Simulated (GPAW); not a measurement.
Sm:

```xyz
2
Lattice="3.6440 0.0000 0.0000 -1.8220 3.1558 0.0000 0.0000 0.0000 5.8760" Properties=species:S:1:pos:R:3 pbc="T T T"
Sm    1.8220    1.0519    4.4070
Sm    0.0000    2.1039    1.4690
```

This isn't the form of Sm at room conditions, which is rhombohedral.

- Program: GPAW 26.7.0
- Task: relaxation of cell and atoms
- Functional: PBE
- Dispersion: D4
- Potentials or basis: GPAW PAW data sets (gpaw-data 1.2.1)
- Cutoff: 800 eV
- Basis: pw
- k mesh: 5 × 5 × 3
- Occupations: fermi-dirac, width 0.05 eV
- Spin: collinear spin, ferromagnetic start
- Starting moments: [5.0, 5.0] μB

At the start: pressure 1.7 GPa; volume 33.79 Å³/atom.

**Question.** How do energy, volume and symmetry change on relaxing?

**Answer.** Over 4 steps the energy falls by 14.4 meV/atom and the volume is 37.07 Å³/atom (+9.7 %); space group P6_3/mmc (No. 194, to 0.05 Å); moment 13.04 μB per cell.

The path:
| step | energy change (eV) | largest force (eV/Å) | pressure (GPa) | volume (Å³) |
| --- | --- | --- | --- | --- |
| 1 | 0.0000 | 0.0005 | 1.67 | 67.57 |
| 2 | -0.0047 | 0.0001 | 1.51 | 68.08 |
| 3 | -0.0287 | 0.0000 | 0.15 | 73.46 |
| 4 | -0.0287 | 0.0000 | 0.00 | 74.14 |

Final structure:
```cif
data_structure
_symmetry_space_group_name_H-M 'P 1'
_symmetry_Int_Tables_number 1
_cell_length_a 3.7532
_cell_length_b 3.7532
_cell_length_c 6.0776
_cell_angle_alpha 90.000
_cell_angle_beta 90.000
_cell_angle_gamma 120.000
_cell_volume 74.14
loop_
_atom_site_label
_atom_site_type_symbol
_atom_site_fract_x
_atom_site_fract_y
_atom_site_fract_z
_atom_site_occupancy
Sm1 Sm 0.66667 0.33333 0.75000 1
Sm2 Sm 0.33333 0.66667 0.25000 1
```

Caveat: the k mesh is coarse (spacing up to 0.40 Å⁻¹), so the values aren't converged; one-centre terms of the f shell are cut off; the magnetic or orbital state may not be the lowest; each step starts from the last one's moments, so a moment once lost doesn't come back; the real-space grid changes only in steps as the cell moves; pairwise dispersion overbinds metals, which lowers pressure and volume.

The PBE+D4 cell relaxation behind this (2 atoms in its input) took 5.8 min of wall time on one thread of Arm Neoverse V1. The host was shared with other jobs.
